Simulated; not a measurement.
# Ga: the effect of target pressure

The system is Ga.

```
Ga
1.0
    -1.38440    1.38440    2.31122
     1.38440   -1.38440    2.31122
     1.38440    1.38440   -2.31122
Ga
1
Direct
  0.00000 0.00000 0.00000
```

This isn't the form of Ga at room conditions, which is orthorhombic.

Alike in all runs:

```yaml
Program: an electronic-structure code
Task: relaxation of cell and atoms
Functional: PBEsol
Potentials_or_basis: built-in PAW
Cutoff: "420 eV (not typed: the program's choice for these potentials)"
k_mesh: 13 × 13 × 13
Occupations: fermi-dirac, width 0.05 eV
Spin: no spin polarisation
```

Each run relaxes the cell or the atoms first.

One run gave: relaxed volume 15.57 Å³/atom. Which target pressure did it use?
A. 0 GPa
B. 2 GPa
C. 20 GPa
D. 30 GPa
E. 10 GPa

E.

```csv
target pressure,relaxed volume (Å³/atom)
0 GPa,17.62
2 GPa,17.06
5 GPa,16.40
10 GPa,15.57
20 GPa,14.39
30 GPa,13.57
```

Caveats: the plane-wave basis is chosen anew once the cell has moved, so the energies of steps on either side of that aren't comparable; the PAW data sets come from PBE, with cores solved anew for the run's functional, which leaves a small shift of forces and pressure; the volume moved by over 15 % (some runs).

Cost: 6 timed runs behind this (PBEsol cell relaxation) needed 11 to 26 s of wall time each (median 20 s), on 2 threads of Intel Xeon at 2.5 GHz (Skylake/Cascade Lake). Launch command: `dft run input.yaml --threads 2 --pin off --max-ram 5632MiB --backend cpu --events-out ev --progress --plain --runs-dir out`. The hosts were shared with other jobs. The program was a development build.
